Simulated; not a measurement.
## Sensitivity of the gradients in ZrO2 with a Zr vacancy to the input

Cell: a supercell of ZrO2 (baddeleyite type, P2_1/c) built from an entry of the Crystallography Open Database (COD; perhaps a calculated or model structure), with all atoms left at the host's positions.

```yaml
crystal:
  lattice:
    - [-0.84776, 5.20230, 5.25516]
    - [4.30094, 0.00000, 5.25516]
    - [5.14870, 5.20230, 0.00000]
  atoms:
    - { symbol: Zr, position: [0.48625, 0.72275, 0.55345] }
    - { symbol: Zr, position: [0.05345, 0.23755, 0.48625] }
    - { symbol: Zr, position: [0.55345, 0.73755, 0.98625] }
    - { symbol: Zr, position: [0.51375, 0.27725, 0.44655] }
    - { symbol: Zr, position: [0.01375, 0.77725, 0.94655] }
    - { symbol: Zr, position: [0.44655, 0.26245, 0.01375] }
    - { symbol: Zr, position: [0.94655, 0.76245, 0.51375] }
    - { symbol: O, position: [0.39305, 0.08615, 0.36285] }
    - { symbol: O, position: [0.89305, 0.58615, 0.86285] }
    - { symbol: O, position: [0.86285, 0.15795, 0.39305] }
    - { symbol: O, position: [0.36285, 0.65795, 0.89305] }
    - { symbol: O, position: [0.10695, 0.41385, 0.13715] }
    - { symbol: O, position: [0.60695, 0.91385, 0.63715] }
    - { symbol: O, position: [0.63715, 0.34205, 0.10695] }
    - { symbol: O, position: [0.13715, 0.84205, 0.60695] }
    - { symbol: O, position: [0.30420, 0.04210, 0.02730] }
    - { symbol: O, position: [0.80420, 0.54210, 0.52730] }
    - { symbol: O, position: [0.02730, 0.12640, 0.80420] }
    - { symbol: O, position: [0.52730, 0.62640, 0.30420] }
    - { symbol: O, position: [0.19580, 0.45790, 0.47270] }
    - { symbol: O, position: [0.69580, 0.95790, 0.97270] }
    - { symbol: O, position: [0.47270, 0.37360, 0.69580] }
    - { symbol: O, position: [0.97270, 0.87360, 0.19580] }
```

Sites (sets of like atoms) are named by element and the number of their first atom in this list.

Reference run. Level of theory: DFT, PBE, plane waves and PAW, scalar-relativistic, collinear spin, 420 eV cutoff, Γ-centred 3×3×3 k-points, Fermi–Dirac smearing 0.01 eV, cell charge -3. Start moments as typed (μB): 0 0 0 0 0 0 0 0 0.5 0.5 0 0 0 0.5 0 0.5 0 0.5 0 0 0 0 0.5 by atom.

Q: The input is changed as follows: `scf.occupations.method`: fermi_dirac → methfessel_paxton; `scf.occupations.width`: 0.01 → 0.005. What happens to V_zz (10²¹ V/m²) and η?

A: 

```csv
site,atom,V_zz reference,η reference,V_zz changed,η changed
Zr2,2,-5.16,0.64,-5.14,0.64
Zr3,3,5.94,0.88,5.93,0.88
Zr5,5,6.83,0.27,6.84,0.27
Zr6,6,6.59,0.68,6.60,0.68
O9,9,-1.23,0.51,-1.26,0.46
O10,10,-2.21,0.54,-2.20,0.54
O12,12,2.87,0.91,2.91,0.90
O16,16,1.91,0.61,1.90,0.54
O18,18,-0.82,0.99,0.91,0.73
O19,19,-1.59,0.71,-1.58,0.72
O21,21,0.82,0.92,0.83,0.93
O23,23,4.24,0.12,4.27,0.11
```

The largest change of V_zz along a kept axis is on O12, from 2.87 to 2.91. The whole tensor moves most on O16, by 0.28 along its most changed direction. In per cent, |V_zz| changes by 0 on Zr, 0 to +1 on O (all sites that start above 2). On O18 the largest principal value lies along another axis in the second run, so the two V_zz can't be compared directly. The table leaves out 11 of the 23 sites, with |V_zz| up to 5.96; their tensors move by 0.02 at most along any direction. The statements above cover all sites. SCF iterations: 16 and 18. New warnings: stability check not made.

On the reference run: The defect repeats with the cell of 23 atoms, so it feels its images: sites between two images don't show the values beside a lone defect, and zeros or small values of η there can come from the images' arrangement. O and Zr carry a gradient in the pure host already, so the values there aren't the defect's effect alone. A uniform background compensates the cell's charge. The defect cell has no gap above 0.1 eV on its mesh, so the values can hang on the smearing and the k-mesh. Without spin–orbit coupling (the program notes it for Zr) the gradients can shift by some per cent, and by up to a factor of two, as the program warns. The neighbours have not yet relaxed around the defect (largest force 2.4 eV/Å), so a real crystal will differ.

Of two timed runs behind this (inputs of 23 atoms), the shorter needed 4.3 min of wall time and the longer 6.3 min, on one thread of AMD EPYC 7R43 (Zen 3). Launch command: `dft run input.yaml --threads 1 --pin off --max-ram 3072MiB --backend cpu --events-out ev --progress --plain --runs-dir out`. The machines were shared with other jobs. The program was a development build.
